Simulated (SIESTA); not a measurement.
Crystal: Ti2CN.

```
CELL_PARAMETERS angstrom
1.51362 0.87389 4.95553
-1.51362 0.87389 4.95553
0.00000 -1.74778 4.95553
ATOMIC_POSITIONS crystal
Ti 0.25077 0.25077 0.25077
Ti 0.74923 0.74923 0.74923
N 0.50000 0.50000 0.50000
C 0.00000 0.00000 0.00000
```

The cell comes from a database or a generator and needn't be the stable form of this composition.

| Item | Value |
| --- | --- |
| Program | SIESTA 5.4.2 |
| Task | single point |
| Functional | PBEsol |
| Potentials or basis | PseudoDojo 0.4 standard (PBEsol files) |
| Basis | DZP (energy shift 0.003 Ry; two zetas on semicore shells) |
| Grid cutoff | 800 Ry |
| Energy shift | 0.003 Ry |
| k mesh | 10 × 10 × 10 |
| Occupations | fermi-dirac, width 0.05 eV |
| Spin | no spin polarisation |

On this cell: pressure -4.5 GPa; largest force 0.019 eV/Å; band gap on the k mesh none (metal or under the smearing width).

The same run follows on a disturbed copy (atoms moved at random, drawn with an rms of 0.05 Å):

```
CELL_PARAMETERS angstrom
1.51362 0.87389 4.95553
-1.51362 0.87389 4.95553
0.00000 -1.74778 4.95553
ATOMIC_POSITIONS crystal
Ti 0.23306 0.27466 0.23657
Ti 0.74514 0.73594 0.75875
N 0.51715 0.48851 0.49478
C 0.99307 0.00968 0.01028
```

Problem. What does the disturbed cell give?

Solution. The energy (extrapolated to zero smearing) moves by +34.9 meV/atom; pressure -2.9 GPa; largest force 1.659 eV/Å; band gap on the k mesh none (metal or under the smearing width).

Forces in eV/Å, atoms in the order of the input:
```
Ti   0.699 -0.233  0.820
Ti  -0.182  0.278  0.922
N   -0.786 -0.192 -0.109
C    0.268  0.147 -1.631
```

Stress tensor (GPa, compression positive):
```
-2.55 -0.49 -0.94
-0.49 -3.57  0.99
-0.94  0.99 -2.48
```

Caveats: the basis of atomic orbitals isn't converged, which shifts pressures, moduli and gaps.

Two timed runs behind this (PBEsol single point; inputs of 4 atoms) needed 13 min of wall time each, on one thread of AMD EPYC 7R43 (Zen 3). Launch command: `siesta Ti2CN.fdf > Ti2CN.out 2>&1`. The hosts were shared with other jobs.
